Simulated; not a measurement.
The system is TlNi2S2.

```
Tl Ni S
1.0
    -1.89600    1.89600    6.38500
     1.89600   -1.89600    6.38500
     1.89600    1.89600   -6.38500
Tl Ni S
1 2 2
Direct
  0.00000 0.00000 0.00000
  0.25000 0.75000 0.50000
  0.75000 0.25000 0.50000
  0.64000 0.64000 0.00000
  0.36000 0.36000 0.00000
```

Base run:

| Item | Value |
| --- | --- |
| Program | unnamed code |
| Functional | PBE |
| Potentials or basis | built-in PAW |
| Cutoff | 420 eV (not typed: the program's choice for these potentials) |
| k mesh | 10 × 10 × 10 |
| Occupations | fermi-dirac, width 0.05 eV |
| Spin | no spin polarisation |

Its results: band gap on the k mesh none (metal or under the smearing width); pressure -4.6 GPa; largest force 1.758 eV/Å.

**Question.** The run is repeated on the same cell with these changes: spin from no spin polarisation to collinear spin, ferromagnetic start. What comes out?

**Answer.** Band gap on the k mesh none (metal or under the smearing width); pressure -3.7 GPa; net moment 1.67 μB per cell; site moments Tl +0.01; Ni +0.66; S +0.12 μB; largest force 1.534 eV/Å.

Caveats: forces of over 1 eV/Å show positions far from the minimum, so gaps and moduli don't describe the material at rest.

Timing: of two timed runs behind this (PBE single point; inputs of 5 atoms), the shorter took 8.2 s of wall time and the longer 44 s, on 2 threads of Arm Neoverse V2. Launch command: `dft run input.yaml --threads 2 --pin off --max-ram 5632MiB --backend cpu --events-out ev --progress --plain --runs-dir out`. The hosts were shared with other jobs. The program was a development build.
